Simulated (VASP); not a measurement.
ScAg:

```
Sc Ag
1.0
     3.43706    0.00000    0.00000
     0.00000    3.43706    0.00000
     0.00000    0.00000    3.43706
Sc Ag
1 1
Direct
  0.50000 0.50000 0.50000
  0.00000 0.00000 0.00000
```

```yaml
Program: VASP 6.6.1
Task: relaxation of cell and atoms
Functional: PBEsol
Potentials_or_basis: VASP PAW PBE potentials, release 64 (Sc_sv, Ag)
Cutoff: 600 eV
k_mesh: 12 × 12 × 12
Occupations: gaussian, width 0.1 eV
Spin: no spin polarisation
```

At the start: pressure -3.9 GPa; volume 20.30 Å³/atom.

Question: How do energy, volume and symmetry change on relaxing?

Answer: Over 3 steps the energy falls by 12.1 meV/atom and the volume is 19.36 Å³/atom (-4.6 %); space group Pm-3m (No. 221, to 0.05 Å).

The path:
| step | energy change (eV) | largest force (eV/Å) | pressure (GPa) | volume (Å³) |
| --- | --- | --- | --- | --- |
| 1 | 0.0000 | 0.0000 | -3.93 | 40.60 |
| 2 | -0.0167 | 0.0000 | 2.51 | 37.74 |
| 3 | -0.0242 | 0.0000 | 0.01 | 38.72 |

Final structure:
```
CELL_PARAMETERS angstrom
3.38315 0.00000 0.00000
0.00000 3.38315 0.00000
0.00000 0.00000 3.38315
ATOMIC_POSITIONS crystal
Sc 0.50000 0.50000 0.50000
Ag 0.00000 0.00000 0.00000
```

Caveat: the PAW data sets were made with another functional, which shifts forces and pressure a little.

Time and hardware: the PBEsol cell relaxation behind this (2 atoms in its input) took 1.8 min (wall time) on one MPI rank of Intel Xeon Platinum 8559C (Emerald Rapids). The command was `mpirun -np 1 vasp_std > vasp.out`. The host was shared, so the time is rough.
